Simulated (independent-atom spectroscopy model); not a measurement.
Electron backscattering and penetration of HoNiC₂

Material: HoNiC₂, density 8.636 g/cm³ (from a cell in the Crystallography Open Database). Simulated by single-scattering Monte Carlo in a thick homogeneous target (6000 tracks per energy, so values carry statistical noise): Dirac partial-wave elastic cross sections of free atoms and continuous slowing down by the Joy-Luo formula, without straggling or secondary electrons. Tracks are followed down to 3 % of the beam energy or 100 eV, whichever is larger.

Input settings:

```yaml
task: "sem"
elements: ["Ho", "Ni", "C"]
counts: [1, 1, 2]
density: 8.636   # g/cm^3
beam_energy: [2, 5, 7]   # keV
tilt: 0   # deg
```

Beam tilt 0° from the normal.

```
beam (keV)  backscatter coefficient  mean exit energy / beam energy  depth holding 99 % of tracks (nm)  median deposition depth (nm)  radius holding 90 % of exits (nm)
         2                     0.35                            0.71                                 35                            10                                 16
         5                     0.36                            0.71                                130                            38                                 63
         7                     0.36                            0.72                                210                            63                                110
```

Run: 0.49 s of CPU time on 1 thread of Intel(R) Xeon(R) Processor @ 2.60GHz (shared host), peak memory 0.87 GiB.
